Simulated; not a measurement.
MnPt (P4/mmm), the program, DFT, PBE, all-electron LAPW, Dirac equation with spin-orbit coupling.

Command: `dft run input.yaml --threads 2 --pin off --max-ram 5120MiB --backend cpu --events-out ev --progress --plain --runs-dir out`

```yaml
crystal:
  lattice:
    - [2.83, 0.0, 0.0]
    - [0.0, 2.83, 0.0]
    - [0.0, 0.0, 3.66]
  atoms:
    - { symbol: Mn, position: [0.0, 0.0, 0.0], spin: 3.7, spin_axis: [1.0, 0.0, 0.0] }
    - { symbol: Pt, position: [0.5, 0.5, 0.5], spin: 0.4, spin_axis: [1.0, 0.0, 0.0] }
magnetization:
  noncollinear: true
  spin_orbit: true
  spin_spiral: { q: [0.0, 0.0, 0.1666666667] }
kpoints:
  mp_grid: { grid: [9, 9, 12] }
scf:
  occupations: { method: fermi_dirac, width: 0.05 }
  max_iter: 60
  lower_state_search: "off"
hamiltonian:
  xc: pbe
  pseudopotentials: { kind: all_electron, lapw: { basis_error: 0.001 } }
output:
  eigenvalues: false
```

Output:

```
Error: magnetization.spin_spiral with magnetization.spin_orbit: true — spin–orbit coupling ties the spin to the crystal's axes, so that no translation beside a turn of the spin leaves the Hamiltonian invariant and a spiral has no cell of its own; drop magnetization.spin_orbit, or run a supercell in which the spiral closes
```

What is wrong with this input?

The generalised Bloch theorem holds only without spin–orbit coupling.

The run behind this (2 atoms in its input) lasted 0.02 s of wall time on 2 threads of Arm Neoverse V2. The host was shared, and the program was a development build.
